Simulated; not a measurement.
SiC (Moissanite 3C):

```xyz
2
Lattice="0.0000 2.1790 2.1790 2.1790 0.0000 2.1790 2.1790 2.1790 0.0000" Properties=species:S:1:pos:R:3 pbc="T T T"
Si    0.0000    0.0000    0.0000
C     3.2685    3.2685    3.2685
```

Base run:

| Item | Value |
| --- | --- |
| Program | unnamed code |
| Functional | HSE06 |
| Potentials or basis | all-electron PAW datasets made for the crystal |
| Cutoff | 430 eV |
| Density cutoff | 1720 eV |
| k mesh | 8 × 8 × 8 |
| Occupations | fermi-dirac, width 0.05 eV |
| Spin | no spin polarisation |

Its results: band gap on the k mesh 2.23 eV, indirect (least direct gap 5.72 eV).

Question: The run is repeated on the same cell with these changes: functional from HSE06 to PBE; cutoff from 430 eV to 340 eV; density cutoff from 1720 eV to 1700 eV. What comes out?

Answer: Band gap on the k mesh 1.36 eV, indirect (least direct gap 4.55 eV).

HSE06 gives the wider gap, since exact exchange removes part of the self-interaction.

A k mesh can miss the band edges.

Not every run made on this cell is shown here.

Wall time of the runs with 2 atoms in the input: PBE single point, 7.7 s; HSE06 single point, 6.3 min. They ran on one thread of Intel Xeon Platinum 8259CL (Skylake/Cascade Lake). Each time covers all that its run computed. The hosts were shared, so the times are rough. The program was a development build.
